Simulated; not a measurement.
## Co2Ge (P6_3/mmc), a film clamped to a substrate

All numbers below come from DFT PBEsol, scalar-relativistic, plane waves, PAW. Settings: plane waves to 420 eV, k-mesh 12×12×10 (Γ-centred), Gaussian smearing 0.15 eV. No spin polarisation. A magnetic state may lie lower. Energies are free energies at this smearing, counted from the undisturbed cell; pressure is positive in compression.

Reference structure (relaxed at this level; with this scan's settings it stands at 0.1 GPa; it needn't be the usual structure):

```xyz
6
Lattice="3.9474 0.0000 0.0000 -1.9737 3.4186 0.0000 0.0000 0.0000 4.9315" Properties=species:S:1:pos:R:3 pbc="T T T"
Co    1.9737    1.1395    1.2329
Co    0.0000    0.0000    2.4658
Co    0.0000    0.0000    0.0000
Co    0.0000    2.2790    3.6986
Ge    0.0000    2.2790    1.2329
Ge    1.9737    1.1395    3.6986
```

The cell (6 atoms, V0 = 66.55 Å³) is strained by p along both x and y and by q along z, fractional coordinates fixed. τp = (1/V0) ∂E/∂p = (σxx + σyy)(1 + p)(1 + q) and τq = (1/V0) ∂E/∂q = σzz(1 + p)², with tension positive.

| p | q | ΔE (meV/atom) | τp (GPa) | τq (GPa) |
| --- | --- | --- | --- | --- |
| 0.000 | 0.000 | 0.00 | -0.14 | -0.05 |
| -0.030 | 0.000 | 43.01 | -43.40 | -7.31 |
| 0.030 | 0.000 | 34.57 | 31.72 | 6.03 |
| 0.000 | -0.030 | 14.15 | -7.17 | -14.25 |
| 0.000 | 0.030 | 11.47 | 6.08 | 10.56 |

Get the second derivatives of the energy density.

Central differences give A = ∂τp/∂p = 1252 GPa (C11 + C22 + 2 C12), C = ∂τq/∂q = 413 GPa (C33) and the cross term B = ∂τq/∂p = 222 GPa (C13 + C23); ∂τp/∂q = 221 GPa must equal B, and any difference shows higher-order terms. Steps this large leave an error of some per cent of A or C in all of these, which can swamp a small B. The ions are clamped.

A film of this crystal grows with z along the normal on a substrate that imposes p. How does its thickness respond, and what does the misfit cost?

Count p and q from the stress-free cell. A free surface needs τq = 0, so q = −(B/C) p = -0.54 p. The energy density left is (A − B²/C) p²/2 = M p², with the biaxial modulus M = 566 GPa; a misfit of 1 % costs 3.92 meV/atom, against 4.33 meV/atom if the thickness were held.

At p = 0.030 the energies along q are 35.1 (q = -0.030), 34.6 (q = 0.000), 57.9 (q = 0.030) meV/atom.

Does the linear rule hold at this misfit?

A parabola through the lowest point and its neighbours has its minimum at q = -0.014, 31.9 meV/atom. With the stress left in the starting cell, τp0 and τq0, linear elasticity gives q = −(τq0 + Bp)/C = -0.016 and E = V0(τp0 p + τq0 q + Ap²/2 + Bpq + Cq²/2)/N = 35.0 meV/atom. The two agree within a tenth in energy.

In a metal these slopes depend on the k mesh and the smearing.

The film thins under in-plane tension, but by far less than would conserve its volume, so its atomic volume grows and letting the thickness relax recovers only a small part of the misfit energy. Biaxial strain directly stretches the short Co-Ge contacts in the basal plane, and thinning cannot restore their length. This probably explains why the relief is so modest.

Compression costs more than equal tension, both in the plane and along the normal, because overlap repulsion rises steeply as atoms approach while bonds soften on stretching. The same asymmetry explains why linear elasticity overestimates the relaxed energy at the tensile misfit tested. For an equally large compressive misfit it would probably underestimate the cost.

Holding the fractional coordinates fixed should matter little here, since every atom sits on a site without free internal parameters and these strains keep the hexagonal symmetry. The misfit energy alone doesn't give the thickness at which dislocations would begin to relieve the strain.

Time and hardware: 16 of the runs behind this (PBEsol single point; inputs of 6 atoms) took 11 to 18 s of wall time each (median 13 s), on 1 to 2 threads of Arm Neoverse V2 or Intel Xeon 6975P-C (Granite Rapids). Launch command of the longest: `dft run input.yaml --threads 2 --pin off --max-ram 5120MiB --backend cpu --events-out ev --progress --plain --runs-dir out`. The hosts were shared, so the times are rough. The program was a development build.
